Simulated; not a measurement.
# HfS: tests of the settings

An exercise on one series of results from a longer session: the logs are not shown, and one member is left open.

Program: an electronic-structure code. Level of theory: DFT PBE, scalar-relativistic, plane waves, PAW for the base; runs at other levels say so in their headings and inputs. These are calculated values, not measurements.

1 further run of the same task is left out (set aside as unsound or not needed).

## Starting point

It takes space group P-6m2 (No. 187, hexagonal). Conventional cell: a = 3.385 Å, b = 3.385 Å, c = 3.429 Å, α = 90.00°, β = 90.00°, γ = 120.00°. Hf (site symmetry -6m2) is surrounded by 6 S at 2.60 Å. S (site symmetry -6m2) is surrounded by 6 Hf at 2.60 Å.

As a file:

```cif
data_structure
_symmetry_space_group_name_H-M 'P 1'
_symmetry_Int_Tables_number 1
_cell_length_a 3.3852
_cell_length_b 3.3852
_cell_length_c 3.4292
_cell_angle_alpha 90.000
_cell_angle_beta 90.000
_cell_angle_gamma 120.000
_cell_volume 34.03
loop_
_atom_site_label
_atom_site_type_symbol
_atom_site_fract_x
_atom_site_fract_y
_atom_site_fract_z
_atom_site_occupancy
Hf1 Hf 0.00000 0.00000 0.00000 1
S1 S 0.66667 0.33333 0.50000 1
```

Source of the structure: the Materials Project (structure only). It is taken as it stands there.

## The base run, which the others are set against

Contents of input.yaml:

```yaml
crystal:
  lattice:
    - [3.3851959966, 0.0, 0.0]
    - [-1.6925979983, 2.9316657298, 0.0]
    - [0.0, 0.0, 3.42923596]
  atoms:
    - { symbol: Hf, position: [0.0, 0.0, 0.0] }
    - { symbol: S, position: [0.66666667, 0.33333333, 0.5] }
basis:
  ecutwfc: 420
kpoints:
  mp_grid: { grid: [12, 12, 12] }
hamiltonian:
  xc: pbe
scf:
  occupations: { method: gaussian, width: 0.1 }
output:
  forces: true
  stress: true
  eigenvalues: true
  populations: true
  write_density: true
  write_potential: true
  elf: true
  volumetric_format: npy
```

Its results, from an earlier run: -8313.2052 eV/atom at zero smearing, pressure 2.25 GPa, largest force 0.000 eV/Å, no gap on the mesh, in 7 SCF cycles and 9 s.

The first run:

Contents of input.yaml:

```yaml
crystal:
  lattice:
    - [3.3851959966, 0.0, 0.0]
    - [-1.6925979983, 2.9316657298, 0.0]
    - [0.0, 0.0, 3.42923596]
  atoms:
    - { symbol: Hf, position: [0.0, 0.0, 0.0] }
    - { symbol: S, position: [0.6666666667, 0.3333333333, 0.5] }
basis:
  ecutwfc: 420
kpoints:
  mp_grid: { grid: [12, 12, 12] }
hamiltonian:
  xc: lda
scf:
  occupations: { method: gaussian, width: 0.1 }
output:
  forces: true
  stress: true
  eigenvalues: true
relax:
  adjacent_minimum: "off"
  f_tol: 0.01
  max_steps: 60
  cell: { stress_tol: 0.05 }
```

On the command line:

```sh
$ dft run input.yaml --threads 1 --pin off --max-ram 2560MiB --backend cpu --events-out ev --progress --plain --runs-dir out
```

Among the steps run: Relaxing with functional LDA; Relaxation, functional: PBEsol; Relaxation, functional: PBE; Relaxation, functional: r2SCAN.

One table of the session follows, with a row left open; its other results are not shown here.

| functional | a (Å) | c (Å) | volume (Å³/atom) |
| --- | --- | --- | --- |
| LDA | 3.336 | 3.378 | 16.27 |
| PBEsol | ? | ? | ? |
| PBE | 3.399 | 3.451 | 17.26 |
| r2SCAN | 3.394 | 3.434 | 17.12 |

Q: Estimate the row for PBEsol from the others.

The run gave: a (Å): 3.358; c (Å): 3.407; volume (Å³/atom): 16.64. In the column «a (Å)» it lies between LDA (3.336) and r2SCAN (3.394).

Wall times with 2 atoms in the input, where recorded: PBE single point, 26 s; PBEsol cell relaxation, 39 s; PBE cell relaxation, 39 s; LDA cell relaxation, 40 s; r2SCAN cell relaxation, 79 s. They ran on one thread of Intel Xeon at 2.5 GHz (Skylake/Cascade Lake) or Intel Xeon at 2.7 GHz. Each time covers all that its run computed. The hosts were shared, so the times are rough. The program was a development build.
